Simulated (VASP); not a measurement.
BW2:

```xyz
6
Lattice="-2.7840 2.7840 2.3720 2.7840 -2.7840 2.3720 2.7840 2.7840 -2.3720" Properties=species:S:1:pos:R:3 pbc="T T T"
B     0.0000    0.0000    1.1860
B     0.0000    0.0000    3.5580
W     0.9421    3.7261    0.0000
W     1.8419    0.9421    0.0000
W     1.8419   -0.9421    2.3720
W     0.9421    1.8419    2.3720
```

```yaml
Program: VASP 6.6.1
Task: relaxation of cell and atoms
Functional: LDA
Potentials_or_basis: VASP PAW LDA potentials, release 64 (B, W_sv)
Cutoff: 600 eV
k_mesh: 10 × 10 × 10
Occupations: methfessel-paxton, width 0.1 eV
Spin: no spin polarisation
```

At the start: pressure -7.5 GPa; volume 12.26 Å³/atom.

Q: How do energy, volume and symmetry change on relaxing?

A: Over 6 steps the energy falls by 7.3 meV/atom and the volume is 11.99 Å³/atom (-2.1 %); space group I4/mcm (No. 140, to 0.05 Å).

Step by step:
```tsv
step	energy change (eV)	largest force (eV/Å)	pressure (GPa)	volume (Å³)
1	0.0000	0.1800	-7.54	73.54
2	0.2946	0.1675	25.94	67.57
3	-0.0407	0.1091	0.04	71.95
4	-0.0407	0.1076	0.22	71.92
5	-0.0438	0.0020	0.01	71.96
6	-0.0439	0.0081	-0.01	71.97
```

Final structure:
```
B W
1.0
    -2.75542    2.75542    2.36974
     2.75542   -2.75542    2.36974
     2.75542    2.75542   -2.36974
B W
2 4
Cartesian
  0.0000 0.0000 1.1849
  0.0000 0.0000 3.5546
  0.9375 3.6929 0.0000
  1.8180 0.9375 0.0000
  1.8180 -0.9375 2.3697
  0.9375 1.8180 2.3697
```

Time and hardware: the LDA cell relaxation behind this (6 atoms in its input) needed 4.6 min of wall time on 2 MPI ranks of Intel Xeon 6975P-C (Granite Rapids). Command: `mpirun -np 2 vasp_std > vasp.out`. The host was shared, so the time is rough.
